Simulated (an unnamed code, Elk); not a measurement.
Deep levels in Ir

```yaml
crystal:
  lattice:
    - [0.00000, 1.91970, 1.91970]
    - [1.91970, 0.00000, 1.91970]
    - [1.91970, 1.91970, 0.00000]
  atoms:
    - { symbol: Ir, position: [0.00000, 0.00000, 0.00000] }
```

The geometry is COD entry 9008470, unchecked; take it as a test cell.

Computed with DFT, PBE, all-electron APW+lo, Dirac cores, scalar-relativistic bands in Elk 11.2.3 with local patches.

Settings: a Γ-centred 15×15×15 k mesh, Fermi–Dirac smearing of 0.0816 eV, R·Kmax = 8 on the mean sphere radius, lmax = 10, no spin polarisation; the unnamed code's LAPW agrees with Elk's plain run of this crystal in finding no gap (where the two part, Elk's levels and gaps are left out).

Levels are Kohn–Sham eigenvalues in eV below the Fermi level. Cores are solved by the Dirac equation on point nuclei, without Breit or QED terms; the bands are scalar-relativistic. These are initial-state values: measured binding energies are usually larger (except deep s levels of the heaviest atoms), while splittings and shifts carry over better.

Ir (sphere radius 2.36 bohr, 74.96 e inside): 1s 76017.6, 2s 13284.3, 2p1/2 12723.5, 2p3/2 11095.6, 3s 3103.4, 3p1/2 2852.5, 3p3/2 2496.0, 3d3/2 2078.0, 3d5/2 2000.9, 4s 658.31, 4p1/2 552.51, 4p3/2 468.20, 4d3/2 294.98, 4d5/2 279.33, 5s 92.90

**Question.** What are the spin–orbit splittings of the core shells of Ir?

**Answer.** 2p 1627.9 eV, 3p 356.5 eV, 3d 77.1 eV, 4p 84.3 eV, 4d 15.7 eV.

Shifts from these values (positive: deeper below the Fermi level) under changes of the run:

```csv
change,Ir 1s (eV),Ir 5s (eV)
volume scaled by 0.9405,+0.10,+0.18
volume scaled by 1.03,-0.05,-0.09
functional LDA,-62.34,+0.06
volume scaled by 1.06,-0.10,?
volume scaled by 0.97,+0.05,+0.09
functional PBEsol,?,+0.02
volume scaled by 0.94,+0.10,+0.19
volume scaled by 0.98,+0.03,+0.06
volume scaled by 1.01,-0.02,-0.03
volume scaled by 1.04,-0.07,-0.11
volume scaled by 0.96,+0.07,+0.12
volume scaled by 0.99,+0.02,+0.03
volume scaled by 1.02,-0.03,-0.06
```

**Question.** Give the missing entry: row "functional PBEsol", column "Ir 1s (eV)".

**Answer.** -27.23.

**Question.** What belongs in the row "volume scaled by 1.06", column "Ir 5s (eV)"?

**Answer.** -0.17.

Wall-clock times: unnamed code, 21 s, on one thread. The unnamed code was a development build.
